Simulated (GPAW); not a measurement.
A run of GPAW 26.7.0:

The input run.py:

```python
from ase.dft.bandgap import bandgap
from ase.io import read, write
from ase.units import GPa
from gpaw import GPAW, PW

atoms = read('POSCAR')

calc = GPAW(mode=PW(600),
            xc='PBE',
            kpts={'size': (8, 8, 4), 'gamma': True},
            occupations={'name': 'methfessel-paxton', 'order': 0, 'width': 0.027000000000000003},
            nbands=24,
            convergence={'density': 1e-05, 'energy': 1e-05},
            maxiter=150,
            txt='gpaw.txt')
atoms.calc = calc
energy = atoms.get_potential_energy()
forces = atoms.get_forces()
stress = atoms.get_stress()
calc.write('gs.gpw')
write('result.traj', atoms)
print(f'Energy: {energy:.6f} eV')
print('Forces (eV/A):')
print(forces.round(4))
print('Stress (GPa):', (stress / GPa).round(3))
print('Fermi level:', round(calc.get_fermi_level(), 4), 'eV')
print(f'Gap: {bandgap(calc)[0]:.4f} eV, direct: {bandgap(calc, direct=True)[0]:.4f} eV')
```

Contents of POSCAR:

```
HfTe2
1.0
    3.9924001523      0.0000000000      0.0000000000
   -1.9962000762      3.4575199540      0.0000000000
    0.0000000000      0.0000000000      7.0323627100
Hf Te
1 2
Direct
    0.0000000000      0.0000000000      0.0000000000
    0.6666666667      0.3333333333      0.7526993500
    0.3333333333      0.6666666667      0.2473006500
```

Potentials or basis: GPAW PAW data sets (gpaw-data 1.2.1), pw.

The run is started by

```sh
$ OMP_NUM_THREADS=1 python run.py
```

Hardware: 1 thread of Arm Neoverse V1 (shared host).

**Question.** Estimate the wall time of this run.

**Answer.** Run time: 49 s on 1 thread of Arm Neoverse V1 (shared host), peak memory 0.23 GiB. Counts: scf iterations 10, plane waves 3258, bands 24, k points 35.
